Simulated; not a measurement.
PrC2, 3 atoms in the cell. The typed cell holds 3 atoms: a = 4.257 Å, b = 4.257 Å, c = 4.257 Å, α = 125.76°, β = 125.76°, γ = 80.29°. The cell is a database's computed one. The cell isn't the ideal one: atoms moved at random, drawn with an rms of 0.05 Å.

- Program: an electronic-structure code
- Task: single point
- Functional: PBE
- Potentials or basis: built-in PAW
- Cutoff: 420 eV (not typed: the program's choice for these potentials)
- k mesh: 10 × 10 × 10
- Occupations: fermi-dirac, width 0.05 eV
- Spin: collinear spin, ferromagnetic start
- Starting moments: [2.0, 0.0, 0.0] μB

Potentials or basis: built-in PAW.

The run is started by

```console
$ dft run input.yaml --threads 2 --pin off --max-ram 5120MiB --backend cpu --events-out ev --progress --plain --runs-dir out
```

Hardware: 2 threads of Intel(R) Xeon(R) Platinum 8259CL CPU @ 2.50GHz (Skylake/Cascade Lake), with other jobs on the host.

Question: Estimate the wall time of this run.

Answer: Wall time 4.4 min on 2 threads of Intel(R) Xeon(R) Platinum 8259CL CPU @ 2.50GHz (Skylake/Cascade Lake) (shared host), peak memory 1.1 GiB. Counts: scf iterations 21, plane waves 967, k points 504, bands 20.
